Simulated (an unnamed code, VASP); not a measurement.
Given: the input of a run of VASP 6.6.1 on PbI2.

Contents of INCAR:

```
SYSTEM = PbI2
ALGO = Normal
EDIFF = 1E-7
ENCUT = 520
GGA = PE
ISIF = 2
ISMEAR = -1
LASPH = .True.
LCHARG = .False.
LREAL = .False.
LWAVE = .False.
NBANDS = 21
NELM = 100
PREC = Accurate
SIGMA = 0.05
```

The input KPOINTS:

```
k-points
0
Gamma
  7 7 4
  0 0 0
```

File POSCAR:

```
PbI2
1.0
    4.5550000000      0.0000000000      0.0000000000
   -2.2775000000      3.9447457142      0.0000000000
    0.0000000000      0.0000000000      6.9770000000
Pb I
1 2
Direct
    0.0138330000      0.0104430000     -0.0030220000
    0.6618740000      0.3266490000      0.7351810000
    0.3379210000      0.6775990000      0.2624740000
```

Potentials or basis: VASP PAW PBE potentials, release 64 (Pb_d, I).

The run is started by

```console
$ cat potpaw_PBE.64/Pb_d/POTCAR potpaw_PBE.64/I/POTCAR > POTCAR
$ mpirun -np 1 vasp_std > vasp.out
```

Q: Set up the same calculation for the unnamed code. Potentials there: unnamed-code PAW.

A: As run (the cutoff follows the program's own potentials):

File input.yaml:

```yaml
crystal:
  lattice:
    - [4.555, 0.0, 0.0]
    - [-2.2775, 3.9447457142, 0.0]
    - [0.0, 0.0, 6.977]
  atoms:
    - { symbol: Pb, position: [0.013833, 0.010443, -0.003022] }
    - { symbol: I, position: [0.661874, 0.326649, 0.735181] }
    - { symbol: I, position: [0.337921, 0.677599, 0.262474] }
hamiltonian:
  xc: pbe
  pseudopotentials: { kind: paw }
kpoints:
  mp_grid: { grid: [7, 7, 4] }
scf:
  occupations: { method: fermi_dirac, width: 0.05 }
output:
  forces: true
  stress: true
  eigenvalues: true
```

Potentials or basis: unnamed-code PAW.

The run is started by

```console
$ dft run input.yaml --threads 2 --pin off --max-ram 5120MiB --backend cpu --events-out ev --progress --plain --runs-dir out
```

Both were run:

|  | VASP | unnamed code | unnamed code less VASP |
| --- | --- | --- | --- |
| gap on the k mesh at the Fermi level (eV) | 2.22 | 2.22 | 0.000 |
| least direct gap on the mesh (eV) | 2.22 | 2.22 | 0.000 |
| pressure (GPa) | 2.0 | 2.0 | +0.02 |
| largest component of the traceless stress (GPa) | 0.43 | 0.43 | -0.001 |
| rms of the force components (eV/Å) | 0.129 | 0.129 | +0.0002 |

Atom by atom the forces differ by 0.000 eV/Å (rms over components). The two sets of potentials don't hold the same shells in valence.

Caveats: spin-orbit coupling is left out, which as a rule narrows the gap of such compounds by several tenths of an eV; an odd mesh through Γ misses points on the zone boundary, where band edges often lie (VASP); odd divisions of the mesh miss points on the zone boundary, where band edges often lie, so the gap on the mesh can be too wide (unnamed code).

Cost of the runs:

- unnamed code: 7.4 s of wall time on 2 threads of an Intel Xeon 6975P-C (Granite Rapids), started by `dft run input.yaml --threads 2 --pin off --max-ram 5120MiB --backend cpu --events-out ev --progress --plain --runs-dir out`.

Each run was timed once on a shared host, so it is rough. A time includes anything else that the run computed. The unnamed code was a development build. These times show the scale of the cost.
